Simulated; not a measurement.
CsSnBr3:

```xyz
5
Lattice="5.8390 0.0000 0.0000 0.0000 5.8390 0.0000 0.0000 0.0000 5.8390" Properties=species:S:1:pos:R:3 pbc="T T T"
Cs    0.0000    0.0000    0.0000
Sn    2.9195    2.9195    2.9195
Br    0.0000    2.9195    2.9195
Br    2.9195    2.9195    0.0000
Br    2.9195    0.0000    2.9195
```

The cell is a database's computed one.

```yaml
Program: an electronic-structure code
Task: single point
Functional: PBE
Potentials_or_basis: built-in PAW
Cutoff: "420 eV (not typed: the program's choice for these potentials)"
k_mesh: 5 × 5 × 5
Occupations: fermi-dirac, width 0.05 eV
Spin: no spin polarisation
```

On this cell: pressure 0.5 GPa; largest force zero by symmetry; band gap on the k mesh 1.88 eV, direct.

The same run follows on a disturbed copy (atoms moved at random, drawn with an rms of 0.05 Å):

```
Cs Sn Br
1.0
     5.83901    0.00000    0.00000
     0.00000    5.83901    0.00000
     0.00000    0.00000    5.83901
Cs Sn Br
1 1 3
Cartesian
  -0.0329 -0.0110 -0.0189
  2.8490 2.8643 2.8986
  0.0086 2.9590 2.9498
  2.9083 2.9329 -0.0019
  2.8578 0.0236 2.9648
```

Question: What does the disturbed cell give?

Answer: The energy moves by +1.5 meV/atom; pressure 0.6 GPa; largest force 0.119 eV/Å; band gap on the k mesh 1.84 eV, direct.

Forces in eV/Å, atoms in the order of the input:
```
Cs  -0.003 -0.005  0.000
Sn   0.067  0.091  0.038
Br  -0.069 -0.024 -0.021
Br  -0.006 -0.016  0.008
Br   0.010 -0.046 -0.025
```

Caveats: odd divisions of the mesh miss points on the zone boundary, where band edges often lie, so the gap on the mesh can be too wide; spin-orbit coupling is left out, which moves the levels of the heavy elements.

A k mesh can miss the band edges.

Timing: of two timed runs behind this (PBE single point; inputs of 5 atoms), the shorter needed 3.8 s of wall time and the longer 21 s, on 2 threads of Intel Xeon at 2.7 GHz. Launch command: `dft run input.yaml --threads 2 --pin off --max-ram 5120MiB --backend cpu --events-out ev --progress --plain --runs-dir out`. The hosts were shared, so the times are rough. The program was a development build.
